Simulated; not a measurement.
A run of the program is set up as follows.

input.yaml

```yaml
crystal:
  lattice:
    - [-2.0153594208, 2.0153594208, 5.1372159427]
    - [2.0153594208, -2.0153594208, 5.1372159427]
    - [2.0153594208, 2.0153594208, -5.1372159427]
  atoms:
    - { symbol: "Y", position: [0.0, 0.0, 0.0] }
    - { symbol: Ge, position: [0.38065524, 0.38065524, 0.0] }
    - { symbol: Ge, position: [0.61934476, 0.61934476, 0.0] }
    - { symbol: Cu, position: [0.25, 0.75, 0.5] }
    - { symbol: Cu, position: [0.75, 0.25, 0.5] }
hamiltonian:
  xc: pbe
  pseudopotentials: { kind: paw }
kpoints:
  mp_grid: { grid: [9, 9, 9] }
scf:
  occupations: { method: fermi_dirac, width: 0.05 }
output:
  forces: true
  stress: true
  eigenvalues: true
  write_density: true
  write_potential: true
  elf: true
  volumetric_format: npy
```

Potentials or basis: built-in PAW.

The run is started by

```console
$ dft run input.yaml --threads 2 --pin off --max-ram 5120MiB --backend cpu --events-out ev --progress --plain --runs-dir out
```

**Question.** Predict the band gap on the k mesh.

**Answer.** None (metal or under the smearing width).

**Question.** What does it give for the pressure?

**Answer.** 2.5 GPa.

Forces on the atoms (eV/Å):
```
Y    0.000  0.000  0.000
Ge   0.000  0.000  0.028
Ge   0.000  0.000 -0.028
Cu   0.000  0.000  0.000
Cu   0.000  0.000  0.000
```

Run time: the PBE single point behind this (5 atoms in its input) needed 9.8 s on 2 threads of Arm Neoverse V2, with a peak memory of 0.54 GiB. The host was shared, and the program was a development build.
